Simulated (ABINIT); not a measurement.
LaSb:

```
CELL_PARAMETERS angstrom
0.00000 3.24500 3.24500
3.24500 0.00000 3.24500
3.24500 3.24500 0.00000
ATOMIC_POSITIONS crystal
La 0.00000 0.00000 0.00000
Sb 0.50000 0.50000 0.50000
```

Base run:

```yaml
Program: ABINIT 10.8.3 (patched build)
Functional: PBEsol
Potentials_or_basis: PseudoDojo NC SR PBEsol v0.4.1 standard
Cutoff: 1497 eV
k_mesh: 7 × 7 × 7
Occupations: fermi-dirac, width 0.05 eV
Spin: no spin polarisation
```

Its results: band gap on the k mesh none (metal or under the smearing width); pressure -1.0 GPa.

Question: The run is repeated on the same cell with these changes: functional from PBEsol to LDA; potentials or basis from PseudoDojo NC SR PBEsol v0.4.1 standard to JTH PAW LDA v2.0 sp; cutoff from 1497 eV to 680 eV; valence electrons from 26 to 16. What comes out?

Answer: Band gap on the k mesh none (metal or under the smearing width); pressure -2.2 GPa.

Caveats: this set keeps more shells in the core, which shifts pressures and gaps (some runs).

Not every run made on this cell is shown here.

Wall times with 2 atoms in the input: PBEsol single point, 85 s on 4 MPI ranks of AMD EPYC 9R45 (Zen 5); LDA band structure, 2.5 min on one thread of Arm Neoverse V2. Launch command of the longer: `abinit run.abi > log 2>&1`. The times give a sense of scale, and aren't a controlled comparison. The hosts were shared with other jobs.
